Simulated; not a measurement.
This script drives the program, Python API.

Contents of `POSCAR_gaas`:
```text
GaAs
1.0
   3.99359044    0.00000000    0.00000000
  -1.99679522    3.45855078    0.00000000
   0.00000000    0.00000000    6.58610919
Ga As
2 2
Direct
   0.33333333    0.66666667    0.99998410
   0.66666667    0.33333333    0.49998410
   0.33333333    0.66666667    0.37401590
   0.66666667    0.33333333    0.87401590
```

Script `gaas.py`:
```python
# -*- coding: utf-8 -*-
'''DFPT phonons of GaAs.'''

from pathlib import Path
import argparse
import warnings

import dft as az
from ase.io import read
import numpy as np

parser = argparse.ArgumentParser(description='DFPT phonons of GaAs.')
parser.add_argument('--xc', default='LDA', help='exchange-correlation functional')
parser.add_argument('--occupations', required=True, help='how the bands are filled')
parser.add_argument('--mesh', type=int, nargs=3, required=True, help='k-point sampling')
args = parser.parse_args()


def main():
    warnings.simplefilter('ignore', az.DeckWarning)

    atoms = read('POSCAR_gaas', format='vasp')
    structure = az.Crystal.from_ase(atoms)

    calc = structure.calculation()
    calc = calc.functional(args.xc)
    calc = calc.pseudopotentials('paw').occupations(args.occupations)
    calc = calc.kpoints(*args.mesh)
    calc = calc.phonons('dfpt', points=[(0, 0, 0), (0.5, 0.5, 0.5)])
    out = calc.run(threads=1, runs_dir='runs')
    ph = out.phonons

    for q in ph.qpoints:
        print('q =', np.round(q.q_frac, 3), '1/cm:', ' '.join(f'{w:.1f}' for w in q.omega_inv_cm))


if __name__ == '__main__':
    main()
```

It is started by `python gaas.py --occupations Fixed --mesh 6 6 4`. Estimate its wall time and peak memory on 1 thread of Intel(R) Xeon(R) Processor @ 2.30GHz, with other jobs on the host.

It took about 110 s, with a peak of 1.1 GiB, for 1 run of the engine.

Output of `python gaas.py --occupations Fixed --mesh 6 6 4`:
```text
q = [0. 0. 0.] 1/cm: -0.0 -0.0 0.0 57.1 57.1 202.7 223.9 246.1 246.1 256.0 259.2 259.2
q = [0.5 0.5 0.5] 1/cm: 73.1 73.1 75.7 75.7 197.5 197.5 224.1 224.1 240.9 240.9 248.5 248.5
```

Reading the output:
- The cell isn't relaxed first, so the values belong to this volume.
- No non-analytic term is added, so at the zone centre the longitudinal optical modes of a polar crystal aren't split off.
- This cell is a computed structure, which may not be the phase found in nature.
- The structure is taken as given; imaginary modes can come from an unrelaxed or unstable start.
